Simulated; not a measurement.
The system is Pb.

```xyz
2
Lattice="3.4800 0.0000 0.0000 -1.7400 3.0138 0.0000 0.0000 0.0000 5.5900" Properties=species:S:1:pos:R:3 pbc="T T T"
Pb    1.7400    1.0046    4.1925
Pb    0.0000    2.0092    1.3975
```

This isn't the form of Pb at room conditions, which is fcc.

| Property | Result |
| --- | --- |
| Program | unnamed code |
| Task | relaxation of cell and atoms |
| Functional | HF |
| Potentials or basis | built-in PAW |
| Cutoff | 420 eV (not typed: the program's choice for these potentials) |
| k mesh | 5 × 5 × 3 |
| Occupations | fermi-dirac, width 0.05 eV |
| Spin | no spin polarisation |

At the start: volume 29.31 Å³/atom.

Question: Where does the relaxation end?

Answer: It ends after 5 steps and the volume is 34.80 Å³/atom (+18.7 %); space group P6_3/mmc (No. 194, to 0.05 Å).

Step by step:
```
step  energy change (eV)  largest force (eV/Å)  volume (Å³)
   1              0.0000                0.0000        58.63
   2             -0.2531                0.0000        67.55
   3             -0.2597                0.0000        69.09
   4             -0.2601                0.0000        69.60
   5             -0.2622                0.0000        69.60
```

Final structure:
```cif
data_structure
_symmetry_space_group_name_H-M 'P 1'
_symmetry_Int_Tables_number 1
_cell_length_a 3.6925
_cell_length_b 3.6925
_cell_length_c 5.8941
_cell_angle_alpha 90.000
_cell_angle_beta 90.000
_cell_angle_gamma 120.000
_cell_volume 69.60
loop_
_atom_site_label
_atom_site_type_symbol
_atom_site_fract_x
_atom_site_fract_y
_atom_site_fract_z
_atom_site_occupancy
Pb1 Pb 0.66667 0.33333 0.75000 1
Pb2 Pb 0.33333 0.66667 0.25000 1
```

Caveat: the k mesh is coarse (spacing up to 0.42 Å⁻¹), so the values aren't converged, least of all with exact exchange; the volume moved by over 15 %; the plane-wave basis is chosen anew once the cell has moved, so the energies of steps on either side of that aren't comparable; the volume moved by +19 % from the deposited cell, more than functionals usually miss; the PAW data sets come from PBE, with cores solved anew for the run's functional, which leaves a small shift of forces and pressure.

Cost: the HF cell relaxation behind this (2 atoms in its input) took 1.7 min of wall time on one NVIDIA H100 GPU, with 2 threads of AMD EPYC 7R13 (Zen 3). The host was shared, and the program was a development build.
